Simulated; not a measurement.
**OsO₂**

Method: PBE+U (U_eff = 2 eV on Os 5d), scalar-relativistic; collinear spin; PAW, 420 eV, 6×6×8 k-mesh, Gaussian smearing of 0.05 eV. The datasets are the program's generated set soft_2.

```yaml
crystal:
  lattice:
    - [4.54518, 0.00000, 0.00000]
    - [0.00000, 4.54518, 0.00000]
    - [0.00000, 0.00000, 3.20184]
  atoms:
    - { symbol: Os, position: [0.00000, 0.00000, 0.00000] }
    - { symbol: Os, position: [0.50000, 0.50000, 0.50000] }
    - { symbol: O, position: [0.30575, 0.30575, 0.00000] }
    - { symbol: O, position: [0.19425, 0.80575, 0.50000] }
    - { symbol: O, position: [0.69425, 0.69425, 0.00000] }
    - { symbol: O, position: [0.80575, 0.19425, 0.50000] }
```

The chain of runs began from a cell as deposited in COD, expanded in volume.

Magnetic state: antiferromagnetic, site spin moments Os -0.66, 0.66 μB.

Question: Which orbitals carry the states at the Fermi level, and how many states are there?

Answer: Within 0.1 eV of it: Os 5d 71 %, O 2p 29 % (shares among the projected shells). The density of states at the Fermi level is about 0.92 states/eV per cell, averaged over 0.3 eV.

Density of states (tetrahedra, averaged over 0.3 eV; states/eV per cell of 6 atoms; energy in eV from the Fermi level; projections on Löwdin-orthogonalised atomic orbitals, summed over sites):

```csv
E,total,O 2p,Os 5d up,Os 5d down,O 2s,Os 6s
-5.80,3.53,2.54,0.40,0.40,0.06,0.09
-5.50,3.47,2.49,0.41,0.41,0.06,0.06
-5.20,4.38,3.30,0.46,0.46,0.06,0.05
-4.90,6.05,4.68,0.58,0.58,0.07,0.05
-4.60,5.16,3.96,0.53,0.53,0.04,0.02
-4.30,4.44,3.44,0.45,0.45,0.03,0.02
-4.00,3.72,3.01,0.32,0.32,0.01,0.02
-3.70,3.81,3.18,0.28,0.28,0.02,0.02
-3.40,3.76,3.23,0.23,0.23,0.02,0.01
-3.10,3.79,3.48,0.13,0.13,0.01,0.01
-2.80,1.57,1.47,0.04,0.04,0.01,0.00
-2.50,0.70,0.66,0.02,0.02,0.00,0.00
-2.20,0.35,0.19,0.08,0.08,0.00,0.00
-1.90,1.19,0.22,0.47,0.47,0.00,0.02
-1.60,4.41,0.89,1.70,1.70,0.02,0.07
-1.30,6.17,1.21,2.39,2.39,0.03,0.11
-1.00,6.81,1.44,2.59,2.59,0.03,0.10
-0.70,3.95,1.13,1.37,1.37,0.01,0.03
-0.40,2.96,1.03,0.94,0.94,0.01,0.01
-0.10,1.25,0.39,0.43,0.43,0.00,0.00
0.20,0.95,0.25,0.34,0.34,0.00,0.00
0.50,1.69,0.35,0.65,0.65,0.01,0.01
0.80,1.84,0.49,0.65,0.65,0.01,0.02
1.10,2.78,0.85,0.93,0.93,0.01,0.02
1.40,3.78,1.23,1.23,1.23,0.01,0.02
1.70,1.55,0.53,0.49,0.49,0.00,0.00
2.00,0.40,0.14,0.13,0.13,0.00,0.00
2.30,0.11,0.03,0.03,0.03,0.00,0.00
2.60,0.70,0.05,0.25,0.25,0.12,0.01
2.90,1.70,0.18,0.60,0.60,0.27,0.02
3.20,2.29,0.35,0.76,0.76,0.31,0.03
3.50,2.59,0.51,0.83,0.83,0.31,0.05
3.80,2.69,0.61,0.82,0.82,0.29,0.09
4.10,1.95,0.50,0.57,0.57,0.18,0.07
4.40,2.39,0.73,0.69,0.69,0.15,0.07
4.70,3.43,1.11,0.94,0.94,0.18,0.14
5.00,2.96,1.05,0.82,0.82,0.11,0.08
```

Open d and f shells can converge to several self-consistent states; this is the one that the run reached. These numbers lack spin–orbit coupling. Site moments are of spin, integrated over atomic spheres.

The run behind this (6 atoms in its input, 2 SCF iterations) took 33 s (wall time) on 4 threads of Arm Neoverse V2, with a peak memory of 0.99 GiB. Launch command: `dft run input.yaml --threads 4 --pin off --max-ram 7168MiB --backend cpu --events-out ev --progress --plain --runs-dir out`. The host was shared, and the program was a development build.
